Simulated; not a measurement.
**VS: magnetic order and moments**

Aim, for VS: find which magnetic order is lowest.

Computed with an electronic-structure code (DFT PBE, scalar-relativistic, plane waves, PAW for the base; runs at other levels say so in their headings and inputs, unless a step's input says otherwise).

1 further run of the same task is left out (set aside as unsound or not needed).

## Step 1: The structure to begin with

The structure is hexagonal, space group P6_3/mmc (No. 194). Conventional cell: a = 3.340 Å, b = 3.340 Å, c = 5.785 Å, α = 90.00°, β = 90.00°, γ = 120.00°. V (site symmetry -3m) has 6 S at 2.41 Å as nearest neighbours. Around S (site symmetry -6m2) lie 6 V at 2.41 Å.

As a file:

```cif
data_structure
_symmetry_space_group_name_H-M 'P6_3/mmc'
_symmetry_Int_Tables_number 194
_cell_length_a 3.3400
_cell_length_b 3.3400
_cell_length_c 5.7850
_cell_angle_alpha 90.000
_cell_angle_beta 90.000
_cell_angle_gamma 120.000
_cell_volume 55.89
loop_
_atom_site_label
_atom_site_type_symbol
_atom_site_symmetry_multiplicity
_atom_site_Wyckoff_symbol
_atom_site_fract_x
_atom_site_fract_y
_atom_site_fract_z
_atom_site_occupancy
V1 V 2 a 0.00000 0.00000 0.00000 1
S1 S 2 c 0.33333 0.66667 0.25000 1
```

The structure comes from the Crystallography Open Database; it is used as listed.

## Step 2: The base run, which the others are set against

File input.yaml:

```yaml
crystal:
  lattice:
    - [3.3399979005, 0.0, 0.0]
    - [-1.6699989502, 2.8925230304, 0.0]
    - [0.0, 0.0, 5.785]
  atoms:
    - { symbol: V, position: [0.0, 0.0, 0.0], spin: 0.25 }
    - { symbol: V, position: [0.0, 0.0, 0.5], spin: 0.25 }
    - { symbol: S, position: [0.3333333333, 0.6666666667, 0.25] }
    - { symbol: S, position: [0.6666666667, 0.3333333333, 0.75] }
basis:
  ecutwfc: 420
kpoints:
  mp_grid: { grid: [12, 12, 8] }
hamiltonian:
  xc: pbe
scf:
  occupations: { method: gaussian, width: 0.1 }
output:
  forces: true
  stress: true
  eigenvalues: true
  populations: true
  write_density: true
  write_potential: true
  elf: true
  volumetric_format: npy
magnetization:
  spin_polarized: true
```

It was run beforehand and gave: -1908.0652 eV/atom at zero smearing, pressure -3.77 GPa, largest force 0.000 eV/Å, no gap on the mesh, in 12 SCF cycles and 18 s.

## Step 3: Magnetic start: no spin polarisation

File input.yaml:

```yaml
crystal:
  lattice:
    - [3.3399979005, 0.0, 0.0]
    - [-1.6699989502, 2.8925230304, 0.0]
    - [0.0, 0.0, 5.785]
  atoms:
    - { symbol: V, position: [0.0, 0.0, 0.0] }
    - { symbol: V, position: [0.0, 0.0, 0.5] }
    - { symbol: S, position: [0.3333333333, 0.6666666667, 0.25] }
    - { symbol: S, position: [0.6666666667, 0.3333333333, 0.75] }
basis:
  ecutwfc: 420
kpoints:
  mp_grid: { grid: [12, 12, 8] }
hamiltonian:
  xc: pbe
scf:
  occupations: { method: gaussian, width: 0.1 }
  lower_state_search: "off"
output:
  forces: true
  stress: true
  eigenvalues: true
```

Started as:

```
> dft run input.yaml --threads 1 --pin off --max-ram 2560MiB --backend cpu --events-out ev --progress --plain --runs-dir out
```

Log, cut to the lines that bear on the results:

```text
Warning: RAYON_NUM_THREADS=1 ignored (pool sized by the plan → 1); use --threads N
[...]
Pseudopotentials: kind: paw
Pseudopotential: V, paw, valence charge 13, recommended cutoff 420 eV (normal), V.paw
Pseudopotential: S, paw, valence charge 6, recommended cutoff 420 eV (normal), S.paw
Functional definition: PBE
[...]
Crystal: 4 atoms, lattice volume = 55.889 Å³
Basis set: ecut = 420 eV, 1135 PW (Γ), exchange–correlation on 48×48×80 points (8 copies of the dense FFT grid, shifted against one another)
Bands: 23, of which v1, the nominal top of the filled ones, is band 19 counted from 1 (18 counted from 0)
Symmetry: 24 space group operations
Space group: P63/mmc (ITA 194), of the structure as read, at distance tolerance 3.8e-5 Å
k-points: 95 of 1152
[...]
SCF iter   1: F=—  HF=-7632.272469 eV  |F-HF|=—  |Δ(HF+E_count)|=         —  Δρ=3.44e-3  dr2=3.91e-3  ethr=1.77e-3  ⟨swp⟩=5.0  Hψ=8777  notcnv=0
[...]
SCF iter   6: F=-7632.271831 eV  HF=-7632.271831 eV  |F-HF|=5.70e-9  |Δ(HF+E_count)|=   1.00e-7  Δρ=1.01e-5  dr2=5.40e-8  ethr=2.63e-10  ⟨swp⟩=5.1  Hψ=8899  notcnv=0
[...]
SCF converged after 6 iterations
Free energy (F): -7632.271831 eV
[...]
E sigma→0 (E₀):  -7632.260818 eV
Entropy (-TS):   -0.022025 eV (-5.506 meV/atom)
Fermi energy:    14.477819 eV
[...]
--- Forces (eV/Å), atoms counted from 1 ---
  atom   1  V     -0.00000000    -0.00000000     0.00000000
  atom   2  V     -0.00000000    -0.00000000     0.00000000
  atom   3  S      0.00000000     0.00000000    -0.00000000
  atom   4  S     -0.00000000    -0.00000000     0.00000000
[...]
--- Stress (GPa, compression-positive) ---
       -9.047819      -0.000000      -0.000000
       -0.000000      -9.047819      -0.000000
       -0.000000      -0.000000       6.775778
  P = ⅓ Tr σ = -3.7733 GPa (-37.733 kbar)
--- Band table (eV; the first three rows and the last of 95) ---
  k-point 0: bands = ["-50.1447", "-50.1185", "-24.1770", "-23.9914", "-23.9914", "-23.9636", "-23.9636", "-23.9122", "-1.7509", "0.0299", "6.2331", "9.6353", "9.6353", "11.8913", "11.9402", "12.4479", "12.4479", "13.3917", "13.3917", "13.4332", "13.4332", "15.1599", "15.1599"]
[...]
```

It took 4.2 s on 1 thread of Arm Neoverse V2, shared host; peak memory 0.38 GiB.

Result: -1908.0652 eV/atom at zero smearing, pressure -3.77 GPa and no gap on the mesh.

## Step 4: Magnetic start: large parallel starting moments

input.yaml: that of step 3 with these lines changed.

```diff
@@ -6,4 +6,4 @@
   atoms:
-    - { symbol: V, position: [0.0, 0.0, 0.0] }
-    - { symbol: V, position: [0.0, 0.0, 0.5] }
+    - { symbol: V, position: [0.0, 0.0, 0.0], spin: 3.5 }
+    - { symbol: V, position: [0.0, 0.0, 0.5], spin: 3.5 }
     - { symbol: S, position: [0.3333333333, 0.6666666667, 0.25] }
@@ -23 +23,4 @@
   eigenvalues: true
+  populations: true
+magnetization:
+  spin_polarized: true
```

Started as:

```
> dft run input.yaml --threads 1 --pin off --max-ram 2560MiB --backend cpu --events-out ev --progress --plain --runs-dir out
```

Log, cut to the lines that bear on the results:

```text
Warning: RAYON_NUM_THREADS=1 ignored (pool sized by the plan → 1); use --threads N
[...]
[... 4 set-up lines as earlier in the session ...]
[...]
Crystal: 4 atoms, lattice volume = 55.889 Å³
Basis set: ecut = 420 eV, 1135 PW (Γ), exchange–correlation on 48×48×80 points (8 copies of the dense FFT grid, shifted against one another)
Bands: 27, of which v1, the nominal top of the filled ones, is band 19 counted from 1 (18 counted from 0)
[... 2 set-up lines as earlier in the session ...]
Magnetic group: BNS 194.263 (UNI 1493), of the structure as read, at distance tolerance 3.8e-5 Å
k-points: 95 of 1152
[...]
Starting moments: Σ|m| = 7 μB on 2 of 4 sites
[...]
WARN: the starting moments were not kept: the SCF closed with an absolute magnetisation of 1.7e-5 μB, where they sum to 7 μB in size (2 sites). That is at most 0.1 of that sum. Measured as dr2_m measures the in/out step, that magnetisation stands 1.0e-10 eV from none, at or under the [...]
Per-site moments (μB) at R_I (Å): [(-7.085160445516015e-6, 0.9943019416974271), (-7.08516044553118e-6, 0.9943019416974271), (1.2700951770450832e-7, 0.9943019416974271), (1.270095177657393e-7, 0.9943019416974274)]
Free energy (F): -7632.271831 eV
[...]
E sigma→0 (E₀):  -7632.260819 eV
Entropy (-TS):   -0.022025 eV (-5.506 meV/atom)
Fermi energy:    14.477754 eV
[...]
--- Forces (eV/Å), atoms counted from 1 ---
  atom   1  V     -0.00000000     0.00000000    -0.00000000
  atom   2  V     -0.00000000     0.00000000     0.00000000
  atom   3  S     -0.00000000     0.00000000    -0.00000000
  atom   4  S      0.00000000    -0.00000000     0.00000000
[...]
--- Stress (GPa, compression-positive) ---
       -9.047463      -0.000000      -0.000000
       -0.000000      -9.047463      -0.000000
       -0.000000      -0.000000       6.774889
  P = ⅓ Tr σ = -3.7733 GPa (-37.733 kbar)
--- Band table (eV; the first three rows and the last of 190) ---
[... band rows left out ...]
[...]
--- Löwdin populations: 4 sites ---
  site symbol       q [e]    m [muB]
     0      V     12.5576    -0.0000
     1      V     12.5576    -0.0000
     2      S      6.2289     0.0000
     3      S      6.2289     0.0000
  spilling = 0.011239 (of n_electrons = 38.000000)
```

Wall time 28 s (1 thread of Arm Neoverse V2, shared host); peak memory 0.46 GiB.

Result: -1908.0652 eV/atom at zero smearing, pressure -3.77 GPa and no gap on the mesh. The moments have vanished. The log warns that the starting moments were lost.

## Step 5: Magnetic start: antiferromagnetic in the cell, signs +-

input.yaml: that of step 4 with these lines changed.

```diff
@@ -6,4 +6,4 @@
   atoms:
-    - { symbol: V, position: [0.0, 0.0, 0.0], spin: 3.5 }
-    - { symbol: V, position: [0.0, 0.0, 0.5], spin: 3.5 }
+    - { symbol: V, position: [0.0, 0.0, 0.0], spin: 2.0 }
+    - { symbol: V, position: [0.0, 0.0, 0.5], spin: -2.0 }
     - { symbol: S, position: [0.3333333333, 0.6666666667, 0.25] }
```

Started as:

```
> dft run input.yaml --threads 1 --pin off --max-ram 2560MiB --backend cpu --events-out ev --progress --plain --runs-dir out
```

Log, cut to the lines that bear on the results:

```text
Warning: RAYON_NUM_THREADS=1 ignored (pool sized by the plan → 1); use --threads N
[...]
[... 4 set-up lines as earlier in the session ...]
[...]
Crystal: 4 atoms, lattice volume = 55.889 Å³
Basis set: ecut = 420 eV, 1135 PW (Γ), exchange–correlation on 48×48×80 points (8 copies of the dense FFT grid, shifted against one another)
Bands: 26, of which v1, the nominal top of the filled ones, is band 19 counted from 1 (18 counted from 0)
Symmetry: 12 space group operations
Space group: P-3m1 (ITA 164), of the structure as read, at distance tolerance 3.8e-5 Å
Magnetic group: BNS 194.269 (UNI 1499), of the structure as read, at distance tolerance 3.8e-5 Å
k-points: 131 of 1152
[...]
Starting moments: Σ|m| = 4 μB on 2 of 4 sites
[...]
WARN: the starting moments were not kept: the SCF closed with an absolute magnetisation of 2.2e-5 μB, where they sum to 4 μB in size (2 sites). That is at most 0.1 of that sum. Measured as dr2_m measures the in/out step, that magnetisation stands 2.1e-10 eV from none, at or under the [...]
Per-site moments (μB) at R_I (Å): [(1.294067469021387e-5, 0.9943019416974271), (5.504623233057332e-6, 0.9943019416974271), (-1.353678589031471e-7, 0.9943019416974271), (-1.35367858923729e-7, 0.9943019416974271)]
Free energy (F): -7632.271831 eV
[...]
E sigma→0 (E₀):  -7632.260819 eV
Entropy (-TS):   -0.022025 eV (-5.506 meV/atom)
Fermi energy:    14.477757 eV
[...]
--- Forces (eV/Å), atoms counted from 1 ---
  atom   1  V      0.00000000     0.00000000     0.00000000
  atom   2  V     -0.00000000     0.00000000     0.00000000
  atom   3  S      0.00000000     0.00000000    -0.00000024
  atom   4  S      0.00000000    -0.00000000     0.00000024
[...]
--- Stress (GPa, compression-positive) ---
       -9.047480      -0.000000       0.000000
        0.000000      -9.047480      -0.000000
       -0.000000      -0.000000       6.774891
  P = ⅓ Tr σ = -3.7734 GPa (-37.734 kbar)
--- Band table (eV; the first three rows and the last of 262) ---
[... band rows left out ...]
[...]
--- Löwdin populations: 4 sites ---
  site symbol       q [e]    m [muB]
     0      V     12.5576     0.0000
     1      V     12.5576     0.0000
     2      S      6.2289    -0.0000
     3      S      6.2289    -0.0000
  spilling = 0.011239 (of n_electrons = 38.000000)
```

Wall time 47 s (1 thread of Arm Neoverse V2, shared host); peak memory 0.53 GiB.

This run gives -1908.0652 eV/atom at zero smearing, pressure -3.77 GPa and no gap on the mesh. The moments have vanished. The log warns that the starting moments were lost.

## Step 6: Which state is lowest

All runs keep the base geometry. Signs run over the atoms with starting moments. Energies are extrapolated to zero smearing. Site moments are spin moments in atom-centred spheres that scale with the neighbour distance.

```
                                  start                    ends  energy above the lowest (meV/atom)  site moments (μB)  gap on the mesh (eV)  pressure (GPa)  CPU time
                                no spin  non-magnetic (imposed)                                0.00               none                 metal            -3.8     4.2 s
        large parallel starting moments            non-magnetic                                0.00     none over 0.05                 metal            -3.8      28 s
antiferromagnetic in the cell, signs +-            non-magnetic                                0.00     none over 0.05                 metal            -3.8      47 s
```

## Step 7: Start: no spin polarisation, with r2SCAN

File input.yaml:

```yaml
crystal:
  lattice:
    - [3.3399979005, 0.0, 0.0]
    - [-1.6699989502, 2.8925230304, 0.0]
    - [0.0, 0.0, 5.785]
  atoms:
    - { symbol: V, position: [0.0, 0.0, 0.0] }
    - { symbol: V, position: [0.0, 0.0, 0.5] }
    - { symbol: S, position: [0.3333333333, 0.6666666667, 0.25] }
    - { symbol: S, position: [0.6666666667, 0.3333333333, 0.75] }
basis:
  ecutwfc: 500
kpoints:
  mp_grid: { grid: [12, 12, 8] }
hamiltonian:
  xc: r2scan
scf:
  occupations: { method: gaussian, width: 0.1 }
  lower_state_search: "off"
output:
  forces: true
  stress: true
  eigenvalues: true
```

Started as:

```
> dft run input.yaml --threads 1 --pin off --max-ram 2560MiB --backend cpu --events-out ev --progress --plain --runs-dir out
```

Log, cut to the lines that bear on the results:

```text
Warning: RAYON_NUM_THREADS=1 ignored (pool sized by the plan → 1); use --threads N
[...]
[... 1 set-up line as earlier in the session ...]
Pseudopotential: V, paw, valence charge 13, recommended cutoff 500 eV (meta_gga), V.paw
Pseudopotential: S, paw, valence charge 6, recommended cutoff 500 eV (meta_gga), S.paw
Functional definition: r2SCAN
[...]
Crystal: 4 atoms, lattice volume = 55.889 Å³
Basis set: ecut = 500 eV, 1377 PW (Γ), exchange–correlation on 100×100×180 points (64 copies of the dense FFT grid, shifted against one another)
Bands: 23, of which v1, the nominal top of the filled ones, is band 19 counted from 1 (18 counted from 0)
[... 2 set-up lines as earlier in the session ...]
k-points: 95 of 1152
[...]
SCF iter   1: F=-7649.479316 eV  HF=-7649.414882 eV  |F-HF|=6.44e-2  |Δ(HF+E_count)|=         —  Δρ=1.55e-2  dr2=1.11e-1  dr2_τ=6.11e-2  ethr=1.77e-3  ⟨swp⟩=5.1  Hψ=9407  notcnv=0
[...]
SCF iter   8: F=-7649.574323 eV  HF=-7649.574323 eV  |F-HF|=1.21e-9  |Δ(HF+E_count)|=   2.27e-8  Δρ=2.06e-6  dr2=2.61e-9  dr2_τ=1.46e-10  ethr=2.63e-10  ⟨swp⟩=4.3  Hψ=7409  notcnv=0
[...]
SCF converged after 8 iterations
Free energy (F): -7649.574323 eV
[...]
E sigma→0 (E₀):  -7649.564276 eV
Entropy (-TS):   -0.020094 eV (-5.023 meV/atom)
Fermi energy:    14.546423 eV
[...]
--- Forces (eV/Å), atoms counted from 1 ---
  atom   1  V     -0.00000000     0.00000000    -0.00000000
  atom   2  V     -0.00000000    -0.00000000     0.00000000
  atom   3  S      0.00000000     0.00000000    -0.00000000
  atom   4  S      0.00000000    -0.00000000     0.00000000
[...]
--- Stress (GPa, compression-positive) ---
       -9.582340      -0.000000      -0.000000
       -0.000000      -9.582340      -0.000000
       -0.000000      -0.000000       4.696900
  P = ⅓ Tr σ = -4.8226 GPa (-48.226 kbar)
--- Band table (eV; the first three rows and the last of 95) ---
[... band rows left out ...]
[...]
```

Wall time 14 s (1 thread of Arm Neoverse V2, shared host); peak memory 0.52 GiB.

Result: -1912.3911 eV/atom at zero smearing, pressure -4.82 GPa and no gap on the mesh.

(Continued in part 2 of 2.)
